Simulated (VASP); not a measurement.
A run of VASP 6.6.1:

Contents of INCAR:

```
SYSTEM = Eu2O3
ALGO     = Normal         ! electronic algorithm
EDIFF    = 1E-6           ! SCF threshold, eV
ENCUT    = 520            ! plane-wave cutoff, eV
GGA      = PE             ! functional
ISIF     = 2              ! what is computed and relaxed
ISMEAR   = 0              ! smearing method
ISPIN    = 2              ! spin polarisation
LASPH    = .TRUE.         ! aspherical terms in the spheres
LCHARG   = .TRUE.         ! write CHGCAR
LELF     = .TRUE.         ! ELF
LMAXMIX  = 6              ! l up to which the mixer works
LORBIT   = 11             ! projections on sites
LREAL    = .FALSE.        ! projectors in reciprocal space
LVHAR    = .TRUE.       
LWAVE    = .FALSE.        ! write WAVECAR
MAGMOM   = 7 7 0 0 0      ! initial moments
NBANDS   = 38             ! bands
NELM     = 120            ! most SCF steps
PREC     = Accurate       ! precision mode
SIGMA    = 0.012          ! smearing width, eV
```

Contents of KPOINTS:

```
k-points
0
G
  8 8 5
  0 0 0
```

Contents of POSCAR:

```
Eu2O3
1.0
    3.7882997899      0.0000000000      0.0000000000
   -1.8941498949      3.2807638552      0.0000000000
    0.0000000000      0.0000000000      5.8208371100
Eu O
2 3
Direct
    0.3333333333      0.6666666667      0.2424440900
    0.6666666667      0.3333333333      0.7575559100
    0.3333333333      0.6666666667      0.6511035700
    0.6666666667      0.3333333333      0.3488964300
    0.0000000000      0.0000000000      0.0000000000
```

Potentials or basis: VASP PAW PBE potentials, release 64 (Eu, O).

Run with:

```bash
$ cat potpaw_PBE.64/Eu/POTCAR potpaw_PBE.64/O/POTCAR > POTCAR
$ mpirun -np 1 vasp_std > vasp.out
```

Hardware: 1 thread of Intel(R) Xeon(R) 6975P-C (Granite Rapids), on a shared host.

Task: Estimate the wall time of this run.

Result: It took 6.7 min on 1 thread of Intel(R) Xeon(R) 6975P-C (Granite Rapids) (shared host), peak memory 0.35 GiB. Counts: scf iterations 49, k points 40.
